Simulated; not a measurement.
## Na3Ga: iterations to self-consistency

Method: DFT PBE, scalar-relativistic, plane waves, PAW.

```cif
data_structure
_symmetry_space_group_name_H-M 'P 1'
_symmetry_Int_Tables_number 1
_cell_length_a 5.4102
_cell_length_b 5.4102
_cell_length_c 5.4102
_cell_angle_alpha 60.000
_cell_angle_beta 60.000
_cell_angle_gamma 60.000
_cell_volume 111.98
loop_
_atom_site_label
_atom_site_type_symbol
_atom_site_fract_x
_atom_site_fract_y
_atom_site_fract_z
_atom_site_occupancy
Na1 Na 0.25000 0.25000 0.25000 1
Na2 Na 0.75000 0.75000 0.75000 1
Na3 Na 0.50000 0.50000 0.50000 1
Ga1 Ga 0.00000 0.00000 0.00000 1
```

| Property | Result |
| --- | --- |
| plane-wave cutoff | 420 eV |
| Γ-centred k-mesh | 10×10×10 |
| occupation rule | Gaussian smearing, 0.1 eV |
| spin treatment | unpolarised |

Each run starts from superposed atomic densities and uses the program's default quasi-Newton mixer with a history of 8, at most 120 iterations and the default threshold on the density residual; only the mixing preconditioner differs.

```
mixing preconditioner iterations converged density residual (eV) at iterations 1, 3, 5
                 none           7        yes                          0.25 0.0025 2.2e-05
               kerker           9        yes                           0.25 0.013 0.00021
         local-kerker           7        yes                          0.25 0.0041 6.5e-05
                resta           9        yes                          0.25 0.0071 0.00012
```

Timing: 4 timed runs behind this (PBE single point; inputs of 4 atoms) took 2.5 to 3 s of wall time each, on 2 threads (processor not recorded). The program was a development build.
